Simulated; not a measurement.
A run of the program:

File input.yaml:

```yaml
crystal:
  lattice:
    - [5.1487, 0.0, 0.0]
    - [0.0, 5.2023, 0.0]
    - [-0.8477618041, 0.0, 5.2551587544]
  atoms:
    - { symbol: Zr, position: [0.2762, 0.4603, 0.709] }
    - { symbol: Zr, position: [0.7238, 0.9603, 0.791] }
    - { symbol: Zr, position: [0.7238, 0.5397, 0.291] }
    - { symbol: Zr, position: [0.2762, 0.0397, 0.209] }
    - { symbol: O, position: [0.0694, 0.1685, 0.8463] }
    - { symbol: O, position: [0.9306, 0.6685, 0.6537] }
    - { symbol: O, position: [0.9306, 0.8315, 0.1537] }
    - { symbol: O, position: [0.0694, 0.3315, 0.3463] }
    - { symbol: O, position: [0.449, 0.7441, 0.9792] }
    - { symbol: O, position: [0.551, 0.2441, 0.5208] }
    - { symbol: O, position: [0.551, 0.2559, 0.0208] }
    - { symbol: O, position: [0.449, 0.7559, 0.4792] }
hamiltonian:
  xc: { exchange: rpw86, correlation: pbe }
  pseudopotentials: { kind: paw }
kpoints:
  mp_grid: { grid: [5, 5, 5] }
  band_path:
    path:
      - [[0.0, 0.0, 0.0], [0.0, 0.0, 0.5], [-0.433986103, 0.0, 0.5714582014], [-0.5, 0.0, 0.5], [-0.5, 0.5, 0.5], [-0.566013897, 0.5, 0.4285417986], [-0.5, 0.5, 0.0], [-0.5, 0.0, 0.0], [-0.566013897, 0.0, 0.4285417986]]
      - [[-0.433986103, 0.5, 0.5714582014], [0.0, 0.5, 0.5], [0.0, 0.5, 0.0]]
      - [[0.0, 0.0, 0.5], [0.0, 0.5, 0.5]]
    npoints: 10
scf:
  occupations: { method: fermi_dirac, width: 0.05 }
  n_extra_bands: 30
output:
  forces: true
  stress: true
  eigenvalues: true
  fatbands: false
```

Potentials or basis: built-in PAW.

Launch:

```bash
$ dft run input.yaml --threads 2 --pin off --max-ram 5120MiB --backend cpu --events-out ev --progress --plain --runs-dir out
```

Hardware: 2 threads of Intel(R) Xeon(R) 6975P-C (Granite Rapids) (shared host).

**Question.** Estimate the wall time of this run.

**Answer.** Run time: 16 s on 2 threads of Intel(R) Xeon(R) 6975P-C (Granite Rapids), with other jobs on the host, peak memory 0.92 GiB. Counts: scf iterations 7, plane waves 2755, k points 39, bands 78.
